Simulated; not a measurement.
# HfSeS: the cell at several levels of theory

Aim: relax HfSeS (database structure) with PBE-D3(BJ), r2SCAN+rVV10 and PBE-D4 and see how far the functionals disagree on the cell.

The runs shown are made with an electronic-structure code. PAW datasets, plane waves, zero pressure. Calculated at 0 K for a non-magnetic cell.

## (1) Starting point

The symmetry is P3m1 (No. 156, trigonal); a = 3.702 Å, c = 6.283 Å in the conventional setting, 24.86 Å³ an atom. Hf has 3 S at 2.54 Å and 3 Se at 2.67 Å; Se has 3 Hf at 2.67 Å; S has 3 Hf at 2.54 Å.

Coordinates:

```cif
data_structure
_symmetry_space_group_name_H-M 'P 1'
_symmetry_Int_Tables_number 1
_cell_length_a 3.7020
_cell_length_b 3.7020
_cell_length_c 6.2832
_cell_angle_alpha 90.000
_cell_angle_beta 90.000
_cell_angle_gamma 120.000
_cell_volume 74.57
loop_
_atom_site_label
_atom_site_type_symbol
_atom_site_fract_x
_atom_site_fract_y
_atom_site_fract_z
_atom_site_occupancy
Hf1 Hf 0.66667 0.33333 0.98812 1
Se1 Se 0.00000 0.00000 0.24248 1
S1 S 0.33333 0.66667 0.76939 1
```

## (2) Relaxing with PBE-D3(BJ)

input.yaml

```yaml
crystal:
  lattice:
    - [3.7020407655, 0.0, 0.0]
    - [-1.8510203827, 3.2060613488, 0.0]
    - [0.0, 0.0, 6.2831612907]
  atoms:
    - { symbol: Hf, position: [0.66666667, 0.33333333, 0.98812109] }
    - { symbol: Se, position: [0.0, 0.0, 0.24248426] }
    - { symbol: S, position: [0.33333333, 0.66666667, 0.76939465] }
kpoints:
  mp_grid: { grid: [12, 12, 4] }
hamiltonian:
  xc: pbe
  dispersion: d3bj
scf:
  occupations: { method: fermi_dirac, width: 0.02 }
relax:
  f_tol: 0.005
  cell: {}
output:
  write_density: true
  write_potential: true
  elf: true
  volumetric_format: npy
```

Run with:

```console
dft run input.yaml --threads 2 --pin off --max-ram 2211MiB --backend cpu --events-out ev --progress --plain --runs-dir out
```

Log:

```text
Warning: RAYON_NUM_THREADS=2 ignored (pool sized by the plan → 2); use --threads N
Engine: dft, aarch64-unknown-linux-gnu
Pseudopotentials: kind: paw
Pseudopotential: Hf, paw, valence charge 26, recommended cutoff 420 eV (normal), Hf.paw
Pseudopotential: Se, paw, valence charge 16, recommended cutoff 420 eV (normal), Se.paw
Pseudopotential: S, paw, valence charge 6, recommended cutoff 420 eV (normal), S.paw
Functional definition: PBE
  parameter kappa = 0.804
  parameter beta = 0.06672455060314922
  exchange = pbe_x(kappa = kappa, mu = beta*pi^2/3)
  correlation = pbe_c(beta = beta)
Crystal: 3 atoms, lattice volume = 74.575 Å³
Basis set: ecut = 420 eV, 1461 PW (Γ), exchange–correlation on 50×50×90 points (8 copies of the dense FFT grid, shifted against one another)
Bands: 29, of which v1, the nominal top of the filled ones, is band 24 counted from 1 (23 counted from 0)
Symmetry: 6 space group operations
Space group: P3m1 (ITA 156), of the structure as read, at distance tolerance 4.2e-5 Å
k-points: 69 of 576 (time reversal used)
Non-local potential: Hf, projectors of the file, l = 0: 3, l = 1: 2, l = 2: 2, l = 3: 3
Non-local potential: Se, projectors of the file, l = 0: 2, l = 1: 2, l = 2: 3, l = 3: 1
Non-local potential: S, projectors of the file, l = 0: 2, l = 1: 2, l = 2: 2
PAW form: soft (Blöchl's): semilocal exchange-correlation on the pseudo side does not see the compensation charge
PAW one-centre angular grid: Hf, 590 points (default); XC on 64 Gauss nodes
PAW one-centre angular grid: Se, 590 points (default); XC on 64 Gauss nodes
PAW one-centre angular grid: S, 110 points (default); XC on 64 Gauss nodes
Initial density: superposition of atomic densities (neutral atoms: chi_scale 0, normalization atom), corrected by the library's trained network
Initial wavefunctions: pseudopotential atomic-orbital guess
Functional: x = pbe(κ = 0.804, μ = 0.2195149727645171), c = pbe(β = 0.06672455060314922)
SCF iter   1: F=—  HF=-22097.846660 eV  |F-HF|=—  |Δ(HF+E_count)|=         —  Δρ=1.48e-3  dr2=1.35e-3  ethr=1.77e-3  ⟨swp⟩=5.8  Hψ=7730  notcnv=0
preconditioner: auto → Resta (q_TF=auto, 2.535 Å⁻¹)  ε∞=4.8  [insulator: Δε(μ)=0.784 eV  Ē_g=12.062 eV  σ=0.020 eV  W_gap=1.00  n_scr=22 (ndim 8)  ℏωp=23.6 eV  f_vac=0.152  D(μ)=0.00/eV (n_scr^D=0)  ε∞_Penn≈4.8]
SCF iter   2: F=—  HF=-22097.846524 eV  |F-HF|=—  |Δ(HF+E_count)|=   1.36e-4  Δρ=8.94e-4  dr2=3.88e-4  ethr=2.81e-6  ⟨swp⟩=2.3  Hψ=3996  notcnv=0  defer=26
SCF iter   3: F=—  HF=-22097.846802 eV  |F-HF|=—  |Δ(HF+E_count)|=   2.78e-4  Δρ=2.05e-4  dr2=8.80e-5  ethr=8.09e-7  ⟨swp⟩=2.7  Hψ=3480  notcnv=0  defer=27
SCF iter   4: F=—  HF=-22097.846769 eV  |F-HF|=—  |Δ(HF+E_count)|=   3.24e-5  Δρ=8.10e-5  dr2=9.31e-6  ethr=1.83e-7  ⟨swp⟩=2.2  Hψ=3497  notcnv=0  defer=27
SCF iter   5: F=—  HF=-22097.846775 eV  |F-HF|=—  |Δ(HF+E_count)|=   5.66e-6  Δρ=2.80e-5  dr2=7.95e-7  ethr=1.94e-8  ⟨swp⟩=2.3  Hψ=2814  notcnv=0  defer=27
SCF iter   6: F=—  HF=-22097.846776 eV  |F-HF|=—  |Δ(HF+E_count)|=   9.08e-7  Δρ=1.06e-5  dr2=1.36e-7  ethr=1.66e-9  ⟨swp⟩=2.0  Hψ=3525  notcnv=0  defer=27
SCF iter   7: F=-22097.846776 eV  HF=-22097.846776 eV  |F-HF|=2.15e-8  |Δ(HF+E_count)|=   2.13e-7  Δρ=3.87e-6  dr2=1.66e-8  ethr=2.08e-10  ⟨swp⟩=8.7  Hψ=13735  notcnv=0
SCF 1 converged in 7 iterations: F = -22097.846776 eV  dr2 = 1.66e-8
relax step   1: F+E_penalty+E_count = -22097.84677624 eV  Δ(F+E_penalty+E_count) = +0.000e0 eV  max|allowed force component| = 3.317e-1 eV/Å  Δτ_max = 0.0000 Å  P = -0.481 GPa  Ω = 74.575 Å³  (7 SCF iters, dr2 threshold 1.00e-7 eV, accepted)
Crystal: 3 atoms, lattice volume = 67.767 Å³
Basis set: ecut = 420 eV, 1293 PW (Γ), exchange–correlation on 50×50×90 points (8 copies of the dense FFT grid, shifted against one another)
Initial density: handed on by an earlier stage of this run
Initial wavefunctions: those handed on with the density
iter 1 solved again at ethr=2.29e-3 eV; its pass at ethr=3.10e-3 eV (dr2=1.10e0 eV) is discarded
SCF iter   1: F=—  HF=-22098.046898 eV  |F-HF|=—  |Δ(HF+E_count)|=         —  Δρ=2.39e-2  dr2=1.10e0  ethr=2.29e-3  ⟨swp⟩=1.0  Hψ=10066  notcnv=0
preconditioner: auto → Resta (q_TF=auto, 2.576 Å⁻¹)  ε∞=5.2  [insulator: Δε(μ)=0.060 eV  Ē_g=12.096 eV  σ=0.020 eV  W_gap=0.52  n_scr=22 (ndim 8)  ℏωp=24.7 eV  f_vac=0.038  D(μ)=0.38/eV (n_scr^D=0)  ε∞_Penn≈5.2]
SCF iter   2: F=—  HF=-22097.836008 eV  |F-HF|=—  |Δ(HF+E_count)|=   2.11e-1  Δρ=9.74e-3  dr2=6.39e-2  ethr=2.29e-3  ⟨swp⟩=2.2  Hψ=2727  notcnv=0
SCF iter   3: F=—  HF=-22097.815373 eV  |F-HF|=—  |Δ(HF+E_count)|=   2.06e-2  Δρ=3.86e-3  dr2=1.27e-2  ethr=1.33e-4  ⟨swp⟩=2.3  Hψ=4200  notcnv=0  defer=26
SCF iter   4: F=—  HF=-22097.813229 eV  |F-HF|=—  |Δ(HF+E_count)|=   2.14e-3  Δρ=1.82e-3  dr2=2.46e-3  ethr=2.64e-5  ⟨swp⟩=2.6  Hψ=3938  notcnv=0  defer=26
SCF iter   5: F=—  HF=-22097.813392 eV  |F-HF|=—  |Δ(HF+E_count)|=   1.63e-4  Δρ=7.98e-4  dr2=5.31e-4  ethr=5.12e-6  ⟨swp⟩=2.0  Hψ=3737  notcnv=0  defer=26
SCF iter   6: F=—  HF=-22097.813525 eV  |F-HF|=—  |Δ(HF+E_count)|=   1.33e-4  Δρ=2.39e-4  dr2=6.06e-5  ethr=1.11e-6  ⟨swp⟩=2.0  Hψ=2948  notcnv=0  defer=26
SCF iter   7: F=—  HF=-22097.813547 eV  |F-HF|=—  |Δ(HF+E_count)|=   2.21e-5  Δρ=9.74e-5  dr2=9.36e-6  ethr=1.26e-7  ⟨swp⟩=2.0  Hψ=3570  notcnv=0  defer=26
SCF iter   8: F=—  HF=-22097.813560 eV  |F-HF|=—  |Δ(HF+E_count)|=   1.33e-5  Δρ=2.78e-5  dr2=5.79e-7  ethr=1.95e-8  ⟨swp⟩=2.0  Hψ=2748  notcnv=0  defer=26
SCF iter   9: F=-22097.813561 eV  HF=-22097.813561 eV  |F-HF|=1.33e-7  |Δ(HF+E_count)|=   8.14e-7  Δρ=7.68e-6  dr2=5.64e-8  ethr=6.25e-10  ⟨swp⟩=8.8  Hψ=13631  notcnv=0
SCF 2 converged in 9 iterations: F = -22097.813561 eV  dr2 = 5.64e-8
  Residual-converged pass: ⟨swp⟩=1.0  Hψ=2277  notcnv=0  max |occ|·‖R‖ = 7.1e-9 eV (tolerance 1.0e-8 eV)  dr2=5.64e-8  dr2_onsite=5.77e-9  max |Δocc| = 6.4e-11
relax step   2: F+E_penalty+E_count = -22097.81356113 eV  Δ(F+E_penalty+E_count) = +3.322e-2 eV  max|allowed force component| = 9.357e-1 eV/Å  Δτ_max = 0.1943 Å  P = -1.528 GPa  Ω = 67.767 Å³  energy of the carried Pulay correction = +1.017e-3 eV  (9 SCF iters, dr2 threshold 3.00e-7 eV, rejected (line search))
Crystal: 3 atoms, lattice volume = 71.464 Å³
Basis set: ecut = 420 eV, 1377 PW (Γ), exchange–correlation on 50×50×90 points (8 copies of the dense FFT grid, shifted against one another)
iter 1 solved again at ethr=7.47e-4 eV; its pass at ethr=3.10e-3 eV (dr2=3.58e-1 eV) is discarded
SCF iter   1: F=—  HF=-22097.965349 eV  |F-HF|=—  |Δ(HF+E_count)|=         —  Δρ=1.47e-2  dr2=3.59e-1  ethr=7.47e-4  ⟨swp⟩=1.0  Hψ=9817  notcnv=0
preconditioner: auto → Resta (q_TF=auto, 2.553 Å⁻¹)  ε∞=5.0  [insulator: Δε(μ)=0.698 eV  Ē_g=12.046 eV  σ=0.020 eV  W_gap=1.00  n_scr=22 (ndim 8)  ℏωp=24.1 eV  f_vac=0.116  D(μ)=0.00/eV (n_scr^D=0)  ε∞_Penn≈5.0]
SCF iter   2: F=—  HF=-22097.886686 eV  |F-HF|=—  |Δ(HF+E_count)|=   7.87e-2  Δρ=5.66e-3  dr2=3.10e-2  ethr=7.47e-4  ⟨swp⟩=2.2  Hψ=2744  notcnv=0
SCF iter   3: F=—  HF=-22097.878837 eV  |F-HF|=—  |Δ(HF+E_count)|=   7.85e-3  Δρ=1.68e-3  dr2=3.64e-3  ethr=6.45e-5  ⟨swp⟩=2.2  Hψ=3947  notcnv=0
SCF iter   4: F=—  HF=-22097.878336 eV  |F-HF|=—  |Δ(HF+E_count)|=   5.01e-4  Δρ=1.03e-3  dr2=1.11e-3  ethr=7.57e-6  ⟨swp⟩=2.0  Hψ=4004  notcnv=0
SCF iter   5: F=—  HF=-22097.878571 eV  |F-HF|=—  |Δ(HF+E_count)|=   2.35e-4  Δρ=4.41e-4  dr2=2.33e-4  ethr=2.30e-6  ⟨swp⟩=2.0  Hψ=3352  notcnv=0
SCF iter   6: F=—  HF=-22097.878653 eV  |F-HF|=—  |Δ(HF+E_count)|=   8.16e-5  Δρ=1.45e-4  dr2=2.78e-5  ethr=4.85e-7  ⟨swp⟩=2.0  Hψ=3588  notcnv=0
SCF iter   7: F=—  HF=-22097.878695 eV  |F-HF|=—  |Δ(HF+E_count)|=   4.29e-5  Δρ=6.22e-5  dr2=3.99e-6  ethr=5.79e-8  ⟨swp⟩=2.0  Hψ=3588  notcnv=0
SCF iter   8: F=—  HF=-22097.878704 eV  |F-HF|=—  |Δ(HF+E_count)|=   8.73e-6  Δρ=1.83e-5  dr2=2.87e-7  ethr=8.31e-9  ⟨swp⟩=2.0  Hψ=2756  notcnv=0
SCF iter   9: F=—  HF=-22097.878705 eV  |F-HF|=—  |Δ(HF+E_count)|=   5.02e-7  Δρ=5.03e-6  dr2=2.51e-8  ethr=5.99e-10  ⟨swp⟩=2.0  Hψ=2945  notcnv=0
SCF iter  10: F=—  HF=-22097.878705 eV  |F-HF|=—  |Δ(HF+E_count)|=   7.91e-8  Δρ=1.85e-6  dr2=4.36e-9  ethr=5.22e-11  ⟨swp⟩=2.0  Hψ=2791  notcnv=0
SCF iter  11: F=—  HF=-22097.878705 eV  |F-HF|=—  |Δ(HF+E_count)|=   9.32e-9  Δρ=4.86e-7  dr2=2.93e-10  ethr=9.08e-12  ⟨swp⟩=2.1  Hψ=3047  notcnv=0
SCF iter  12: F=—  HF=-22097.878705 eV  |F-HF|=—  |Δ(HF+E_count)|=  3.49e-10  Δρ=1.85e-7  dr2=3.38e-11  ethr=1.00e-12  ⟨swp⟩=2.0  Hψ=3032  notcnv=0
SCF iter  13: F=-22097.878705 eV  HF=-22097.878705 eV  |F-HF|=1.09e-11  |Δ(HF+E_count)|=  2.55e-11  Δρ=8.67e-8  dr2=9.97e-12  ethr=1.00e-12  ⟨swp⟩=5.8  Hψ=9419  notcnv=0
SCF 3 converged in 13 iterations: F = -22097.878705 eV  dr2 = 9.97e-12
relax step   3: F+E_penalty+E_count = -22097.87870481 eV  Δ(F+E_penalty+E_count) = -3.193e-2 eV  max|allowed force component| = 3.561e-2 eV/Å  Δτ_max = 0.0748 Å  P = -0.582 GPa  Ω = 71.464 Å³  energy of the carried Pulay correction = +4.530e-4 eV  (13 SCF iters, accepted)
[... 14 lines left out ...]
relax step   4: F+E_penalty+E_count = -22097.88761271 eV  Δ(F+E_penalty+E_count) = -8.908e-3 eV  max|allowed force component| = 5.804e-2 eV/Å  Δτ_max = 0.0463 Å  P = -0.131 GPa  Ω = 69.225 Å³  energy of the carried Pulay correction = +7.912e-4 eV  (8 SCF iters, dr2 threshold 3.00e-7 eV, accepted)
[... 11 lines left out ...]
relax step   5: F+E_penalty+E_count = -22097.88835180 eV  Δ(F+E_penalty+E_count) = -7.391e-4 eV  max|allowed force component| = 3.055e-2 eV/Å  Δτ_max = 0.0100 Å  P = -0.031 GPa  Ω = 68.766 Å³  energy of the carried Pulay correction = +8.618e-4 eV  (6 SCF iters, dr2 threshold 3.00e-7 eV, accepted)
[... 10 lines left out ...]
relax step   6: F+E_penalty+E_count = -22097.88841398 eV  Δ(F+E_penalty+E_count) = -6.219e-5 eV  max|allowed force component| = 4.392e-3 eV/Å  Δτ_max = 0.0049 Å  P = +0.015 GPa  Ω = 68.909 Å³  energy of the carried Pulay correction = +8.398e-4 eV  (6 SCF iters, dr2 threshold 5.83e-8 eV, accepted)
Basis set: ecut = 420 eV, 1327 PW (Γ), exchange–correlation on 50×50×80 points (8 copies of the dense FFT grid, shifted against one another)
Initial wavefunctions: pseudopotential atomic-orbital guess (no wavefunctions were taken with the density)
iter 1 solved again at ethr=1.80e-7 eV; its pass at ethr=3.10e-3 eV (dr2=8.65e-5 eV) is discarded
SCF iter   1: F=—  HF=-22097.887659 eV  |F-HF|=—  |Δ(HF+E_count)|=         —  Δρ=6.31e-5  dr2=4.07e-7  ethr=1.80e-7  ⟨swp⟩=3.1  Hψ=12971  notcnv=0
preconditioner: auto → Resta (q_TF=auto, 2.569 Å⁻¹)  ε∞=5.1  [insulator: Δε(μ)=0.540 eV  Ē_g=12.095 eV  σ=0.020 eV  W_gap=1.00  n_scr=22 (ndim 8)  ℏωp=24.5 eV  f_vac=0.067  D(μ)=0.00/eV (n_scr^D=0)  ε∞_Penn≈5.1]
SCF iter   2: F=—  HF=-22097.887703 eV  |F-HF|=—  |Δ(HF+E_count)|=   4.41e-5  Δρ=4.79e-5  dr2=8.72e-7  ethr=8.47e-10  ⟨swp⟩=3.0  Hψ=4127  notcnv=0
SCF iter   3: F=—  HF=-22097.887703 eV  |F-HF|=—  |Δ(HF+E_count)|=   4.18e-8  Δρ=2.41e-5  dr2=1.31e-7  ethr=8.47e-10  ⟨swp⟩=2.0  Hψ=3640  notcnv=0
SCF iter   4: F=—  HF=-22097.887703 eV  |F-HF|=—  |Δ(HF+E_count)|=   8.47e-8  Δρ=8.20e-6  dr2=2.19e-8  ethr=2.72e-10  ⟨swp⟩=2.0  Hψ=3003  notcnv=0
SCF iter   5: F=—  HF=-22097.887703 eV  |F-HF|=—  |Δ(HF+E_count)|=   8.01e-9  Δρ=1.64e-6  dr2=1.34e-9  ethr=4.56e-11  ⟨swp⟩=2.0  Hψ=3584  notcnv=0
SCF iter   6: F=—  HF=-22097.887703 eV  |F-HF|=—  |Δ(HF+E_count)|=   1.54e-9  Δρ=5.41e-7  dr2=2.27e-10  ethr=2.79e-12  ⟨swp⟩=2.0  Hψ=3657  notcnv=0
SCF iter   7: F=—  HF=-22097.887703 eV  |F-HF|=—  |Δ(HF+E_count)|=  2.04e-10  Δρ=1.51e-7  dr2=3.41e-11  ethr=1.00e-12  ⟨swp⟩=2.1  Hψ=3151  notcnv=0
SCF iter   8: F=-22097.887703 eV  HF=-22097.887703 eV  |F-HF|=7.28e-12  |Δ(HF+E_count)|=  2.91e-11  Δρ=5.45e-8  dr2=4.32e-12  ethr=1.00e-12  ⟨swp⟩=5.3  Hψ=8565  notcnv=0
SCF 7 converged in 8 iterations: F = -22097.887703 eV  dr2 = 4.32e-12
relax step   7: F+E_penalty+E_count = -22097.88770289 eV  Δ(F+E_penalty+E_count) = +7.111e-4 eV  max|allowed force component| = 4.594e-3 eV/Å  Δτ_max = 0.0000 Å  P = +0.011 GPa  Ω = 68.909 Å³  stress off target by 2.12e-2 GPa  SCF on the basis re-selected at this cell (its energy is not comparable with the rows above)  (8 SCF iters)
basis re-selected at this cell: Δ(F+E_penalty+E_count) = +7.111e-4 eV, ΔP = -0.004 GPa vs the last step (what re-selecting the basis moved, of the pressure what is left beyond the Pulay correction that the steps carried, after the strain that the cell walked since its last selection, with what the two solves' SCF thresholds leave and, on support functions, any second-order correction that the steps lacked; it is no measure of the basis error at this ecutwfc). The dense FFT grid was sized anew with the basis: this SCF ran on 25×25×40 points, the steps before it on 25×25×45, so part of this shift can come from that change (see relax.cell in the input reference). This SCF's stress stands 2.12e-2 GPa from its target on what of the cell is left free (relax.cell.stress_tol is 5.00e-2 GPa) and its largest allowed force component is 4.59e-3 eV/Å (relax.f_tol is 5.00e-3 eV/Å): within both
SCF converged after 8 iterations
Free energy (F): -22097.887703 eV
Harris-Foulkes:  -22097.887703 eV  (|F-HF|=7.28e-12)
Internal energy: -22097.887703 eV  (E = F + TS)
E sigma→0 (E₀):  -22097.887703 eV
Fermi energy:    10.845886 eV
--- Per-component energies (eV) ---
  E_band       = -526.720137
  E_kinetic    = 647.213873
  E_local      = -10084.651649  (includes V_loc(G=0)·N_el)
  E_nonlocal   = -1811.650035
  E_hartree    = 4767.362235
  E_xc         = -501.696690
  E_vxc        = -452.236732  (∫ρ·V_xc dr)
  E_paw        = -9437.939977  (= ΣΔE_a)
  E_vpaw       = 1639.880437  (= ΣTr[D̂ρ^β])
  E_aug_tail   = -0.000565  (compensation charges beyond the density's cutoff)
  E_ewald      = -5675.443704
  E_disp       = -1.081191  (pairwise vdW)
  E_smearing   = -0.000000  (= −TS)
  E_closure    = 0.000000  (closes the sum)
  Σ components = -22097.887703   (vs F -22097.887703, Δ=0.00e0)
--- Forces (eV/Å), atoms counted from 1 ---
  atom   1  Hf     0.00000000    -0.00000000     0.00021121
  atom   2  Se     0.00000000     0.00000000     0.00438165
  atom   3  S      0.00000000    -0.00000000    -0.00459392
  max |Σ_I F_I| component: 1.06e-6 eV/Å
--- Stress (GPa, compression-positive) ---
        0.006087       0.000000      -0.000000
        0.000000       0.006087      -0.000000
       -0.000000      -0.000000       0.021203
  P = ⅓ Tr σ = 0.0111 GPa (0.111 kbar)
--- Band table (eV; the first three rows and the last of 69) ---
  k-point 0: bands = ["-51.8297", "-36.1719", "-36.1719", "-36.1650", "-36.1650", "-36.1648", "-20.5062", "-20.4151", "-20.4151", "-3.0311", "-1.9573", "-1.7938", "-1.7721", "-1.7721", "-1.7646", "-1.7646", "-1.7594", "-1.1999", "5.2856", "7.6019", "7.6019", "10.4720", "10.5806", "10.5806", "12.1472", "12.1472", "12.5673", "15.2656", "15.3919"]
  k-point 1: bands = ["-51.8297", "-36.1719", "-36.1719", "-36.1650", "-36.1650", "-36.1648", "-20.5064", "-20.4151", "-20.4151", "-2.9010", "-2.0088", "-1.7938", "-1.7721", "-1.7721", "-1.7646", "-1.7646", "-1.7594", "-1.3756", "5.7972", "7.6273", "7.6273", "9.4158", "10.4824", "10.4824", "12.1231", "12.1231", "12.7996", "15.6520", "15.6520"]
  k-point 2: bands = ["-51.8297", "-36.1719", "-36.1719", "-36.1650", "-36.1650", "-36.1648", "-20.5065", "-20.4151", "-20.4151", "-2.7098", "-2.1315", "-1.7939", "-1.7721", "-1.7721", "-1.7646", "-1.7646", "-1.7595", "-1.5349", "6.6063", "7.6536", "7.6536", "8.2612", "10.3879", "10.3879", "12.0984", "12.0984", "12.8798", "15.9402", "15.9402"]
  k-point 68: bands = ["-51.8234", "-36.1718", "-36.1717", "-36.1646", "-36.1646", "-36.1642", "-20.5390", "-20.5340", "-20.4653", "-1.9211", "-1.8460", "-1.7832", "-1.7826", "-1.7725", "-1.7712", "-1.7594", "-1.4035", "-1.2476", "6.3696", "6.5326", "6.5985", "7.8890", "8.4732", "8.5021", "12.9578", "13.2393", "13.3616", "16.2344", "16.6629"]
--- Relaxed structure (6 steps of the walk, 5 accepted, 1 SCFs on fresh bases) ---
  F+E_penalty+E_count = -22097.88770289 eV   max|allowed force component| = 4.594e-3 eV/Å   (the final SCF, on the basis selected at the relaxed cell)
  cell:  # Å, volume = 68.9087 Å³
    - [3.661421518150471, -2.8550862174550917e-11, -2.2393650825260005e-17]
    - [-1.8307107590505098, 3.17088404869557, 1.119682541267107e-17]
    - [-3.800685322897387e-17, 3.7684287883245315e-28, 5.935313756097822]
  atoms:
    - { symbol: Hf, position: [0.6666666666666666, 0.33333333333333326, 0.9871561131990692] }
    - { symbol: Se, position: [3.0850774274003683e-18, -1.1273095638048484e-29, 0.2624176639625953] }
    - { symbol: S, position: [0.3333333333333333, 0.6666666666666666, 0.7504262228383357] }
```

It took 1.8 min on 2 threads of Arm Neoverse N1, shared host; peak memory 0.43 GiB.

The path of the relaxation:

| step | energy change (meV/atom) | largest force (eV/Å) | pressure (GPa) | volume (Å³/atom) |
| --- | --- | --- | --- | --- |
| 1 | 0.0 | 0.3317 | -0.48 | 24.858 |
| 2* | 11.1 | 0.9357 | -1.53 | 22.589 |
| 3 | -10.6 | 0.0356 | -0.58 | 23.821 |
| 4 | -13.6 | 0.0580 | -0.13 | 23.075 |
| 5 | -13.9 | 0.0306 | -0.03 | 22.922 |
| 6 | -13.9 | 0.0044 | 0.02 | 22.970 |
| 7 | -13.6 | 0.0046 | 0.01 | 22.970 |

A star marks a trial step that the optimiser took back.

Step 7 solves the same cell on a plane-wave basis chosen anew, so the energy can jump there without a move.

The table lists every geometry solved, with passes on a fresh basis, whose energies don't compare exactly with the rows above.

|  | before | after | change |
| --- | --- | --- | --- |
| a (Å) | 3.702 | 3.661 | -1.10 % |
| c (Å) | 6.283 | 5.935 | -5.54 % |
| volume (Å³/atom) | 24.858 | 22.970 | -7.60 % |
| shortest distance (Å) | 2.541 | 2.538 | -0.11 % |
| space group | P3m1 | P3m1 | same |

Density in a lattice plane of the grid's cell (edges 3.66 and 5.94 Å, at 0.333 of the third edge), which holds Hf.

Values in e/Å³, 12 rows by 8 columns:
```
 0.24  0.21  0.21  0.37  3.81 14.78 11.05  1.76
 0.29  0.35  0.34  0.28  0.41  0.96  0.77  0.31
 0.28  0.40  0.38  0.24  0.14  0.10  0.10  0.16
 0.17  0.26  0.24  0.14  0.07  0.04  0.05  0.09
 0.07  0.10  0.09  0.06  0.03  0.02  0.02  0.04
 0.04  0.06  0.05  0.04  0.02  0.01  0.01  0.02
 0.09  0.14  0.12  0.07  0.04  0.02  0.03  0.05
 0.22  0.32  0.29  0.17  0.08  0.05  0.06  0.11
 0.31  0.44  0.40  0.25  0.14  0.10  0.11  0.18
 0.29  0.34  0.33  0.27  0.26  0.37  0.33  0.25
 0.23  0.21  0.21  0.31  2.19  8.10  6.10  1.08
 0.23  0.15  0.16  0.49  7.55 30.03 22.41  3.32
```
Columns run along the first of these edges and rows up along the second, over one cell in 8 and 12 even steps from the bottom left corner. Atoms in the plane (fractional): Hf at (0.67, 0.99).

ELF in the same plane.

Ten even steps from '0' (0.01) to '9' (0.84):
```
12332148999973
24654126999852
57886422465422
78998631010014
89998752000136
88998752100136
67887631000024
34554310000002
01111000000000
00000000000000
22332100000001
56776421000013
78887642000135
88888753101246
88888863101246
88888752000136
67887521232223
35664224788632
12432137999962
01221159999983
```
Columns run along the first of these edges and rows up along the second, over one cell in 14 and 20 even steps from the bottom left corner. Atoms in the plane (fractional): Hf at (0.67, 0.99).

Both are smooth fields of the valence electrons: close to the nuclei they are not physical.

The highest ELF values outside the cores: 0.91 beside S, off the lines to its neighbours, 0.9 Å from S; 0.86 beside Se, off the lines to its neighbours, 0.8 Å from Se.

(Part 1 of 2 ends here.)
